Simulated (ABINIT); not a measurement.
# TePt (P1) in ABINIT: convergence with pawecutdg

Aim: find how far pawecutdg must go before the results for TePt settle, at PBE. This setting moves, with any that are tied to it; all else stays.

Everything below comes from runs of ABINIT 10.8.3 (patched build). Logs are shortened: lines on timing, memory, paths and dates and some standing lists are left out, and cuts for length are marked. The log counts tension as positive stress, the text compression.

**1. The cell of the first run**

The typed cell holds 4 atoms: a = 7.043 Å, b = 7.043 Å, c = 7.043 Å, α = 32.68°, β = 32.68°, γ = 32.68°.

The cell isn't the ideal one: atoms moved at random, drawn with an rms of 0.05 Å.

**2. With pawecutdg 16 Ha**

run.abi

```
pp_dirpath "./"
pseudos "Pt.GGA_PBE-JTH.xml, Te.GGA_PBE-JTH.xml"

acell 3*1.0 Angstrom
rprim
     1.9815661262     1.1440577364     6.6610334788
    -1.9815661262     1.1440577364     6.6610334788
     0.0000000000    -2.2881154728     6.6610334788
ntypat 2
znucl 78 52
natom 4
typat 1 1 2 2
xcart
    -0.0398577063     0.0420370684     4.8495595283
    -0.1016326575     0.0200997030    32.9093392714
     0.0254259513    -0.0005188694    15.1903782248
    -0.0065530802    -0.0212304059    22.5336782947
chkprim 0
chksymtnons 0
tolsym 1.0e-6

ecut 16.0
pawecutdg 16.0
pawxcdev 0

kptopt 1
ngkpt 5 5 5
nshiftk 1
shiftk 0.0 0.0 0.0

ixc 11

nband 20
occopt 3
tsmear 0.05 eV

nstep 100
tolvrs 1.0e-9

iomode 3
prtwf 0
prtden 0
prteig 0
prtebands 0
prtvol 2
```

Potentials or basis: JTH PAW PBE v2.0.

On the command line:

```bash
$ abinit run.abi > log 2>&1
```

It took 3.9 min on 1 thread of Arm Neoverse V2, shared host; peak memory 0.2 GiB.

It converged, with:

```yaml
Free_energy: -1924.4726 eV
Pressure: 7.6 GPa
Largest_force: 1.200 eV/Å
Band_gap_on_the_k_mesh: none (metal or under the smearing width)
```

**3. With pawecutdg 19.2**

run.abi, as its differences from that of step 2:

```diff
@@ -22,3 +22,3 @@
 ecut 16.0
-pawecutdg 16.0
+pawecutdg 19.2
 pawxcdev 0
```

Potentials or basis: JTH PAW PBE v2.0.

On the command line:

```bash
$ abinit run.abi > log 2>&1
```

It took 3.9 min on 1 thread of Arm Neoverse V2, shared host; peak memory 0.22 GiB.

It converged, with:

| Property | Result |
| --- | --- |
| Free energy | -1924.4731 eV |
| Pressure | 7.6 GPa |
| Largest force | 1.199 eV/Å |
| Band gap on the k mesh | none (metal or under the smearing width) |

**4. With pawecutdg 24**

run.abi, as its differences from that of step 3:

```diff
@@ -22,3 +22,3 @@
 ecut 16.0
-pawecutdg 19.2
+pawecutdg 24.0
 pawxcdev 0
```

On the command line:

```bash
$ abinit run.abi > log 2>&1
```

Wall time 3.9 min (1 thread of Arm Neoverse V2, shared host); peak memory 0.24 GiB.

The run converged. Its results:

```
Free energy            : -1924.4733 eV
Pressure               : 7.6 GPa
Largest force          : 1.203 eV/Å
Band gap on the k mesh : none (metal or under the smearing width)
```

**5. With pawecutdg 28.8**

run.abi, as its differences from that of step 4:

```diff
@@ -22,3 +22,3 @@
 ecut 16.0
-pawecutdg 24.0
+pawecutdg 28.8
 pawxcdev 0
```

On the command line:

```bash
$ abinit run.abi > log 2>&1
```

Run time: 4.2 min. Hardware: 1 thread of Arm Neoverse V2, shared host; peak memory 0.3 GiB.

Results (log left out):

```
Free energy            : -1924.4733 eV
Pressure               : 7.6 GPa
Largest force          : 1.202 eV/Å
Band gap on the k mesh : none (metal or under the smearing width)
```

**6. With pawecutdg 35.2**

run.abi, as its differences from that of step 5:

```diff
@@ -22,3 +22,3 @@
 ecut 16.0
-pawecutdg 28.8
+pawecutdg 35.2
 pawxcdev 0
```

Potentials or basis: JTH PAW PBE v2.0.

On the command line:

```bash
$ abinit run.abi > log 2>&1
```

It took 4.2 min on 1 thread of Arm Neoverse V2, shared host; peak memory 0.3 GiB.

It converged, with:

```
Free energy            : -1924.4733 eV
Pressure               : 7.6 GPa
Largest force          : 1.202 eV/Å
Band gap on the k mesh : none (metal or under the smearing width)
```

**7. With pawecutdg 43.2**

run.abi, as its differences from that of step 6:

```diff
@@ -22,3 +22,3 @@
 ecut 16.0
-pawecutdg 35.2
+pawecutdg 43.2
 pawxcdev 0
```

On the command line:

```bash
$ abinit run.abi > log 2>&1
```

Run time: 4.2 min. Hardware: 1 thread of Arm Neoverse V2, shared host; peak memory 0.36 GiB.

The run converged. Its results:

| Property | Result |
| --- | --- |
| Free energy | -1924.4734 eV |
| Pressure | 7.6 GPa |
| Largest force | 1.201 eV/Å |
| Band gap on the k mesh | none (metal or under the smearing width) |

**8. With pawecutdg 52.8**

run.abi, as its differences from that of step 7:

```diff
@@ -22,3 +22,3 @@
 ecut 16.0
-pawecutdg 43.2
+pawecutdg 52.8
 pawxcdev 0
```

Potentials or basis: JTH PAW PBE v2.0.

On the command line:

```bash
$ abinit run.abi > log 2>&1
```

run.abo:

```text
.Version 10.8.3 of ABINIT
 Symmetries : space group P1 (#  1); Bravais aP (primitive triclinic)
================================================================================
 Values of the parameters that define the memory need of the present run
     intxc =       0    ionmov =       0      iscf =      17    lmnmax =      18
     lnmax =       6     mgfft =      48  mpssoang =       3    mqgrid =    3001
     natom =       4  nloc_mem =       2    nspden =       1   nspinor =       1
    nsppol =       1      nsym =       1    n1xccc =       1    ntypat =       2
    occopt =       3   xclevel =       2
       mpw =        1882          nfft =      110592          nkpt =          63
 PAW method is used; the additional fine FFT grid is defined by:
   mgfftf=        90    nfftf =    729000
================================================================================
================================================================================

--------------------------------------------------------------------------------
------------- Echo of variables that govern the present computation ------------
--------------------------------------------------------------------------------
 -outvars: echo values of preprocessed input variables --------
            acell      1.8897261259E+00  1.8897261259E+00  1.8897261259E+00 Bohr
              amu      1.95080000E+02  1.27600000E+02
          chkprim           0
      chksymtnons           0
             ecut      1.60000000E+01 Hartree
              ixc          11
         kptrlatt        5    0    0      0    5    0      0    0    5
          kptrlen      3.74461728E+01
            natom           4
            nband          20
            ngfft          48      48      48
          ngfftdg          90      90      90
             nkpt          63
            nstep         100
             nsym           1
           ntypat           2
           occopt           3
        pawecutdg      5.28000000E+01 Hartree
         pawxcdev           0
           prtden           0
        prtebands           0
           prteig           0
           prtvol           2
            prtwf           0
            rprim      1.9815661262E+00  1.1440577364E+00  6.6610334788E+00
                      -1.9815661262E+00  1.1440577364E+00  6.6610334788E+00
                       0.0000000000E+00 -2.2881154728E+00  6.6610334788E+00
          spgroup           1
           tolsym      1.00000000E-06
           tolvrs      1.00000000E-09
           tsmear      1.83746611E-03 Hartree
            typat      1  1  2  2
           useylm           1
           xangst     -2.1091789839E-02  2.2245058595E-02  2.5662763836E+00
                      -5.3781686196E-02  1.0636304766E-02  1.7414872356E+01
                       1.3454833984E-02 -2.7457386173E-04  8.0384019761E+00
                      -3.4677407007E-03 -1.1234646973E-02  1.1924309023E+01
            xcart     -3.9857706300E-02  4.2037068400E-02  4.8495595283E+00
                      -1.0163265750E-01  2.0099703000E-02  3.2909339271E+01
                       2.5425951300E-02 -5.1886940000E-04  1.5190378225E+01
                      -6.5530802000E-03 -2.1230405900E-02  2.2533678295E+01
             xred      1.2634099991E-01  1.3698499991E-01  1.2194099992E-01
                       8.5945899942E-01  8.8659999940E-01  8.6838099941E-01
                       4.0561499972E-01  3.9882499973E-01  4.0233999973E-01
                       5.9420799960E-01  5.9595799959E-01  5.9999299960E-01
            znucl       78.00000   52.00000

================================================================================

 chkinp: Checking input parameters for consistency.

================================================================================
[... 420 lines left out ...]
 Eigenvalues (hartree) for nkpt=  63  k points:
 kpt#   1, nband= 20, wtk=  0.00800, kpt=  0.0000  0.0000  0.0000 (reduced coord)
  -0.56396   -0.50919   -0.31947   -0.27517   -0.27483   -0.25214   -0.25144   -0.23253
  -0.18665   -0.18386   -0.15051   -0.14794   -0.13695   -0.04257   -0.04198   -0.03760
  -0.01852    0.03552    0.03604    0.09961
      occupation numbers for kpt#   1
   2.00000    2.00000    2.00000    2.00000    2.00000    2.00000    2.00000    2.00000
   2.00000    2.00000    2.00000    2.00000    2.00000    0.00000    0.00000    0.00000
   0.00000    0.00000    0.00000    0.00000
 kpt#   2, nband= 20, wtk=  0.01600, kpt=  0.2000  0.0000  0.0000 (reduced coord)
  -0.54972   -0.50367   -0.30754   -0.28061   -0.27097   -0.25889   -0.23380   -0.22826
  -0.20389   -0.20105   -0.15301   -0.14879   -0.13571   -0.11573   -0.06503   -0.05157
  -0.01774    0.00201    0.03828    0.11125
      occupation numbers for kpt#   2
   2.00000    2.00000    2.00000    2.00000    2.00000    2.00000    2.00000    2.00000
   2.00000    2.00000    2.00000    2.00000    2.00000    2.00000    0.26164    0.00020
   0.00000    0.00000    0.00000    0.00000
 kpt#   3, nband= 20, wtk=  0.01600, kpt=  0.4000  0.0000  0.0000 (reduced coord)
[... 472 lines left out ...]
  -0.51840   -0.50712   -0.30642   -0.27180   -0.26340   -0.24772   -0.23864   -0.23107
  -0.21321   -0.18986   -0.17713   -0.16440   -0.14021   -0.13915   -0.10951   -0.08949
  -0.04241   -0.02656    0.02192    0.08841
      occupation numbers for kpt#  62
   2.00000    2.00000    2.00000    2.00000    2.00000    2.00000    2.00000    2.00000
   2.00000    2.00000    2.00000    2.00000    2.00000    2.00000    2.00000    1.99998
   0.00000    0.00000    0.00000    0.00000
 kpt#  63, nband= 20, wtk=  0.01600, kpt= -0.2000 -0.2000  0.4000 (reduced coord)
  -0.51651   -0.49864   -0.31848   -0.29255   -0.26120   -0.23472   -0.22467   -0.22087
  -0.21028   -0.18962   -0.16787   -0.16394   -0.14710   -0.13328   -0.12734   -0.10587
  -0.08187   -0.00357    0.00462    0.09310
      occupation numbers for kpt#  63
   2.00000    2.00000    2.00000    2.00000    2.00000    2.00000    2.00000    2.00000
   2.00000    2.00000    2.00000    2.00000    2.00000    2.00000    2.00000    2.00000
   1.99861    0.00000    0.00000    0.00000
 Total charge density [el/Bohr^3]
)     Maximum=    4.6273E-01  at reduced coord.    0.8556    0.8889    0.8667
)Next maximum=    4.6206E-01  at reduced coord.    0.1333    0.1333    0.1222
)     Minimum=   -2.3403E-02  at reduced coord.    0.5889    0.6000    0.6000
)Next minimum=   -2.3307E-02  at reduced coord.    0.6000    0.5889    0.6000
   Integrated=    3.2000E+01

--- !EnergyTerms
iteration_state     : {dtset: 1, }
comment             : Components of total free energy in Hartree
kinetic             :  2.05801170297971E+01
hartree             :  1.68949607952768E+01
xc                  : -1.38933172620047E+01
Ewald energy        : -6.33815239189678E+01
psp_core            :  1.48695255103280E+01
local_psp           : -4.88813225853831E+01
PAW spherical_terms :  3.08898430218912E+00
internal            : -7.07225761287647E+01
'-kT*entropy'       : -5.06122993698188E-04
total_energy        : -7.07230822517584E+01
total_energy_eV     : -1.92447310765888E+03
...

--- !EnergyTermsDC
iteration_state     : {dtset: 1, }
comment             : '"Double-counting" decomposition of free energy'
band_energy         : -7.62587700174987E+00
Ewald energy        : -6.33815239189678E+01
psp_core            :  1.48695255103280E+01
xc_dc               : -1.80711331586910E+01
PAW spherical_terms :  3.48642331726863E+00
internal            : -7.07225852518120E+01
'-kT*entropy'       : -5.06122993698188E-04
total_energy_dc     : -7.07230913748057E+01
total_energy_dc_eV  : -1.92447335590965E+03
...

--- !EnergyTermsWithPAWCore
iteration_state     : {dtset: 1, }
comment             : 'Components of total free energy, including PAW core contributions'
Total energy        : -5.04167099194418E+04
Total energy DC     : -5.04167099285648E+04
Total energy (eV)   : -1.37190856686951E+06
Total energy DC (eV): -1.37190856711776E+06
...

 Cartesian components of stress tensor (hartree/bohr^3)
  sigma(1 1)= -2.85536414E-04  sigma(3 2)= -8.82895866E-06
  sigma(2 2)= -2.75529697E-04  sigma(3 1)= -8.63260184E-07
  sigma(3 3)= -2.15910946E-04  sigma(2 1)=  4.96184335E-06

-Cartesian components of stress tensor (GPa)         [Pressure=  7.6198E+00 GPa]
- sigma(1 1)= -8.40077134E+00  sigma(3 2)= -2.59756932E-01
- sigma(2 2)= -8.10636356E+00  sigma(3 1)= -2.53979915E-02
- sigma(3 3)= -6.35231936E+00  sigma(2 1)=  1.45982471E-01

== END DATASET(S) ==============================================================
================================================================================

 -outvars: echo values of variables after computation  --------
            acell      1.8897261259E+00  1.8897261259E+00  1.8897261259E+00 Bohr
           etotal     -7.0723091375E+01
            fcart      3.2214356625E-03 -5.1871638409E-03  1.5702049931E-02
                       1.3344250355E-02 -3.6661146763E-03 -1.8838668009E-02
                      -6.4152767464E-03  3.8990273780E-03 -1.5794249587E-02
                      -1.0150409271E-02  4.9542511392E-03  1.8930867665E-02
            rprim      1.9815661262E+00  1.1440577364E+00  6.6610334788E+00
                      -1.9815661262E+00  1.1440577364E+00  6.6610334788E+00
                       0.0000000000E+00 -2.2881154728E+00  6.6610334788E+00
           strten     -2.8553641421E-04 -2.7552969720E-04 -2.1591094645E-04
                      -8.8289586574E-06 -8.6326018373E-07  4.9618433460E-06
           xangst     -2.1091789839E-02  2.2245058595E-02  2.5662763836E+00
                      -5.3781686196E-02  1.0636304766E-02  1.7414872356E+01
                       1.3454833984E-02 -2.7457386173E-04  8.0384019761E+00
                      -3.4677407007E-03 -1.1234646973E-02  1.1924309023E+01
             xred      1.2634099991E-01  1.3698499991E-01  1.2194099992E-01
                       8.5945899942E-01  8.8659999940E-01  8.6838099941E-01
                       4.0561499972E-01  3.9882499973E-01  4.0233999973E-01
                       5.9420799960E-01  5.9595799959E-01  5.9999299960E-01
 Calculation completed.
```

Run time: 4.2 min. Hardware: 1 thread of Arm Neoverse V2, shared host; peak memory 0.44 GiB.

Results:

```yaml
Free_energy: -1924.4734 eV
Pressure: 7.6 GPa
Largest_force: 1.202 eV/Å
Band_gap_on_the_k_mesh: none (metal or under the smearing width)
```

**9. Summary**

```
pawecutdg  energy less the tightest run, at zero smearing (meV/atom)  largest force (eV/Å)  SCF cycles  CPU time (s)  peak memory (GiB)
    16 Ha                                                       0.19                 1.200          21           240                0.2
     19.2                                                       0.06                 1.199          21           240               0.22
       24                                                       0.01                 1.203          21           240               0.24
     28.8                                                       0.01                 1.202          22           250                0.3
     35.2                                                       0.01                 1.202          22           250                0.3
     43.2                                                       0.00                 1.201          22           250               0.36
     52.8                                                       0.00                 1.202          22           250               0.44
```

Against the tightest run, the energy stays within 1 meV/atom from 16 Ha on; the largest force stays within 0.005 eV/Å from 16 Ha on. The tightest run that finished is the yardstick and may itself not be fully converged.

Caveats: all runs use coarse meshes; the atomic spheres overlap.
